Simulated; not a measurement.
What does this script print? It uses an electronic-structure code through its Python package.

The script, `run_soc.py`:
```python
"""What spin-orbit coupling does to the bands of SnS."""

import dft as az
from pymatgen.core import Lattice, Structure
from pymatgen.io.ase import AseAtomsAdaptor

FUNCTIONAL = "pbesol"
KMESH = (5, 5, 2)

pmg_structure = Structure(
    Lattice([[4.086628, 0.0, 0.0], [0.000636, 4.089161, 0.0], [0.125478, 1.537348, 10.847125]]),
    ["Sn", "Sn", "S", "S"],
    [
        [0.25771, 0.30376, 0.365622],
        [0.74229, 0.69624, 0.634378],
        [0.246912, 0.212354, 0.600382],
        [0.753088, 0.787646, 0.399618],
    ],
)
xtal = az.Crystal.from_ase(AseAtomsAdaptor.get_atoms(pmg_structure))

calc = (
    xtal.calculation()
    .functional(FUNCTIONAL)
    .kpoints(*KMESH)
    .basis(38 * az.Ry)
    .occupations(az.OccupationsMethod.FIXED)
    .band_table()
)
for label, variant in (("scalar-relativistic", calc), ("spin-orbit", calc.spin(soc=True))):
    r = variant.run(threads=1).report
    zero = r["band_edges_ev"][0] if r.get("band_edges_ev") else r["fermi_energy_ev"]
    near = [round(e - zero, 3) for e in r["eigenvalues_ev"][0] if abs(e - zero) < 2]
    print(label)
    print("  band edges (eV):", [round(e, 3) for e in r.get("band_edges_ev") or []] or "none reported")
    print("  levels at k =", r["kpoints_frac"][0], "within 2 eV of the zero:", near)
```

Output of `python run_soc.py`:
```text
scalar-relativistic
  band edges (eV): [2.081, 3.492]
  levels at k = [0.0, 0.0, 0.0] within 2 eV of the zero: [-1.733, -1.728, -0.042, 1.628]
spin-orbit
  band edges (eV): [2.077, 3.445]
  levels at k = [0.0, 0.0, 0.0] within 2 eV of the zero: [-1.799, -1.799, -1.679, -1.679, -0.043, -0.043, 1.613, 1.613]
```

Caveats:
- The computed bands are complete only to about 3.0 eV above the Fermi level.
- This cell is a computed structure, which may not be the phase found in nature.
- Gaps and levels are Kohn-Sham values on a finite set of k-points.
- With spin-orbit coupling each level holds one electron and, with inversion or at time-reversal points, comes in pairs; a window in energy can cut a split set.
- Finished in 54 s on 1 thread of Arm Neoverse V2 (shared host), peak memory 1 GiB.

(Lines on the test bed's own set-up are left out of the output.)
